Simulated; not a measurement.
Input of a run:

input.yaml

```yaml
crystal:
  lattice:
    - [3.82, 0.0, 0.0]
    - [0.0, 3.82, 0.0]
    - [0.0, 0.0, 3.82]
  atoms:
    - { symbol: Pd, position: [0.5, 0.5, 0.0] }
    - { symbol: Pd, position: [0.5, 0.0, 0.5] }
    - { symbol: Pd, position: [0.0, 0.5, 0.5] }
    - { symbol: Ti, position: [0.0, 0.0, 0.0] }
hamiltonian:
  xc: pbesol
  pseudopotentials: { kind: paw }
kpoints:
  mp_grid: { grid: [7, 7, 7] }
scf:
  occupations: { method: fermi_dirac, width: 0.05 }
output:
  forces: true
  stress: true
  eigenvalues: true
relax:
  f_tol: 0.01
  max_steps: 40
  cell: { stress_tol: 0.05, p_target: 5.0 }
```

Potentials or basis: built-in PAW.

The run is started by

```sh
$ dft run input.yaml --threads 2 --pin off --max-ram 5632MiB --backend cpu --events-out ev --progress --plain --runs-dir out
```

Question: What does it give for the relaxed volume?

Answer: 14.14 Å³/atom.

Question: Predict the space group after relaxing (to 0.05 Å).

Answer: Pm-3m (No. 221).

Question: Predict the band gap on the k mesh.

Answer: None (metal or under the smearing width).

Final structure:
```
Pd Ti
1.0
     3.83826    0.00000    0.00000
     0.00000    3.83826    0.00000
     0.00000    0.00000    3.83826
Pd Ti
3 1
Direct
  0.50000 0.50000 0.00000
  0.50000 0.00000 0.50000
  0.00000 0.50000 0.50000
  0.00000 0.00000 0.00000
```

Caveat: the PAW data sets come from PBE, with cores solved anew for the run's functional, which leaves a small shift of forces and pressure. Zero-point motion and thermal expansion aren't in these numbers.

The PBEsol cell relaxation behind this (4 atoms in its input) took 6.9 s of wall time on 2 threads of Arm Neoverse V1, with a peak memory of 0.35 GiB. The host was shared with other jobs. The program was a development build.
